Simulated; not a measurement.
## Swapping elements in the structure of Co

All numbers below come from DFT PBE, scalar-relativistic, plane waves, PAW. Run with 420 eV cutoff, 18×18×10 k-mesh, Gaussian smearing of 0.10 eV, collinear spin.

Starting point, cell and atoms relaxed:

```xyz
2
Lattice="2.4921 0.0000 0.0000 -1.2461 2.1583 0.0000 0.0000 0.0000 4.0337" Properties=species:S:1:pos:R:3 pbc="T T T"
Co    1.2461    0.7194    1.0084
Co    0.0000    1.4388    3.0253
```

Each substitution replaces an element on all its sites; cell and atoms are then relaxed within the symmetry of the start. The crystals needn't be the stable forms of their compositions. Lengths are those of the primitive cell. Mesh and smearing follow each crystal's size and gap, and collinear spin was kept, from parallel moments, in Co, Ni alone; the others ran without spin polarisation.

Spin-orbit coupling is left out, which matters for the bands and energies of heavy elements.

**Question.** Give the relaxed structure after Co→Ir.

**Answer.**
```xyz
2
Lattice="2.7480 0.0000 0.0000 -1.3740 2.3798 0.0000 0.0000 0.0000 4.4528" Properties=species:S:1:pos:R:3 pbc="T T T"
Ir    1.3740    0.7933    1.1132
Ir    0.0000    1.5865    3.3396
```
Symmetry: P6_3/mmc, No. 194, hexagonal system. Conventional cell: a = 2.748 Å, b = 2.748 Å, c = 4.453 Å, α = 90.00°, β = 90.00°, γ = 120.00°. Ir (site symmetry -6m2) has 12 Ir at 2.73 to 2.75 Å as nearest neighbours.

**Question.** Give the relaxed structure after Co→Ba.

**Answer.**
```xyz
2
Lattice="4.4689 0.0000 0.0000 -2.2345 3.8702 0.0000 0.0000 0.0000 7.3410" Properties=species:S:1:pos:R:3 pbc="T T T"
Ba    2.2345    1.2901    1.8352
Ba    0.0000    2.5801    5.5057
```
It takes space group P6_3/mmc (No. 194, hexagonal). Conventional cell: a = 4.469 Å, b = 4.469 Å, c = 7.341 Å, α = 90.00°, β = 90.00°, γ = 120.00°. Around Ba (site symmetry -6m2) lie 12 Ba at 4.47 to 4.49 Å.

Time and hardware: 7 of the runs behind this (PBE cell relaxation; inputs of 2 atoms) took 7.3 s to 2 min of wall time each (median 12 s), on one thread of various AMD EPYC and Intel Xeon processors. Launch command: `dft run input.yaml --threads 1 --pin off --max-ram 2560MiB --backend cpu --events-out ev --progress --plain --runs-dir out`. The hosts were shared, and the program was a development build.
